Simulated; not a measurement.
## Calculated ⁴⁵Sc NMR of the central transition for LaSc3B4O12

Cell: a computed structure from the Materials Project (it need not be an observed phase), taken as it stands.

Space group R32:H (No. 155); a = 9.6237, c = 8.5183 Å, γ = 120.00°.

```
site  Wyckoff  site symmetry       x       y       z
  La       3a             32  0.0000  0.0000  0.0000
  Sc       9d             .2  0.1604  0.8271  0.3333
  B5       9e             .2  0.4885  0.0000  0.5000
  B7       3b             32  0.0000  0.0000  0.5000
  O9      18f              1  0.1922  0.0113  0.1842
 O11       9e             .2  0.8553  0.8553  0.5000
 O14       9e             .2  0.0000  0.6328  0.5000
```

One atom of each set is listed; the run and its k-mesh use a cell of 20 atoms with edges of 6.24, 6.24, 6.24 Å.

All values are calculated (DFT, r2SCAN, plane waves and PAW, scalar-relativistic, 500 eV cutoff, Γ-centred 4×4×4 k-points, Fermi–Dirac smearing 0.02 eV), not measured.

⁴⁵Sc has I = 7/2 and Q = -220.0 mb (Pyykkö 2018); at 7.05 T its Larmor frequency is ν₀ = 73.0 MHz. Only the quadrupole interaction is simulated: positions count from each site's isotropic chemical shift, and shift anisotropy, dipolar and J coupling are left out.

Simulated pattern of one Sc site (static powder, Gaussian broadening 5 kHz):

```csv
offset (kHz),height
-112.3,0
-107.8,0
-103.4,14
-98.9,39
-94.4,45
-89.9,46
-85.4,48
-80.9,50
-76.4,52
-71.9,54
-67.4,57
-62.9,61
-58.4,65
-54.0,71
-49.5,81
-45.0,100
-40.5,99
-36.0,82
-31.5,74
-27.0,70
-22.5,67
-18.0,65
-13.5,64
-9.0,64
-4.5,63
-0.1,63
4.4,54
8.9,53
13.4,57
17.9,63
22.4,73
26.9,99
31.4,98
35.9,60
40.4,49
44.9,44
49.4,37
53.8,13
58.3,0
62.8,0
```

Question: Which |C_Q| and η does the pattern imply?

Answer: The pattern spans 155 kHz before broadening and its centre of gravity is at -23.0 kHz, which fixes P_Q; the places of the horns and steps fix η. That gives P_Q = 25.6 MHz, |C_Q| = 25.0 MHz and η = 0.41. The sign of C_Q can't be read from the pattern.

At this cell the principal stresses reach 5 GPa in size with r2SCAN, which can matter for small gradients. The largest force is 0.4 eV/Å, so the atoms aren't at the calculated equilibrium and relaxing them would move these values.

The run behind this (20 atoms in its input) needed 39 s (wall time) on one thread of Intel Xeon 6975P-C (Granite Rapids). Launch command: `dft run input.yaml --threads 1 --pin off --max-ram 2560MiB --backend cpu --events-out ev --progress --plain --runs-dir out`. The host was shared, so the time is rough. The program was a development build.
